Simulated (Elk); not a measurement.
The system is SnTe.

```
Te Sn
1.0
     0.00000    3.15085    3.15085
     3.15085    0.00000    3.15085
     3.15085    3.15085    0.00000
Te Sn
1 1
Direct
  0.50000 0.50000 0.50000
  0.00000 0.00000 0.00000
```

Base run:

```yaml
Program: Elk 11.2.3 (patched build)
Functional: PBEsol
Potentials_or_basis: APW+lo
rgkmax: 8
k_mesh: 6 × 6 × 6
Occupations: fermi-dirac, width 0.05 eV
Spin: spin-orbit coupling, no magnetisation
```

Its results: band gap on the k mesh 0.27 eV, direct.

**Question.** The run is repeated on the same cell with these changes: spin from spin-orbit coupling, no magnetisation to no spin polarisation. What comes out?

**Answer.** Band gap on the k mesh 0.14 eV, direct.

Caveats: some core charge leaks from the spheres; spin-orbit coupling enters by a second variation, which tends to give splittings of heavy p shells too low and no reliable volumes (some runs); spin-orbit coupling is left out, which moves the levels of the heavy elements (some runs).

Wall time of the runs with 2 atoms in the input: PBEsol band structure, 8.5 s; PBEsol band structure with spin-orbit coupling, 2.6 min. They ran on 2 threads of Intel Xeon 6975P-C (Granite Rapids). This isn't a like-for-like benchmark. The hosts were shared with other jobs, which can slow a run.
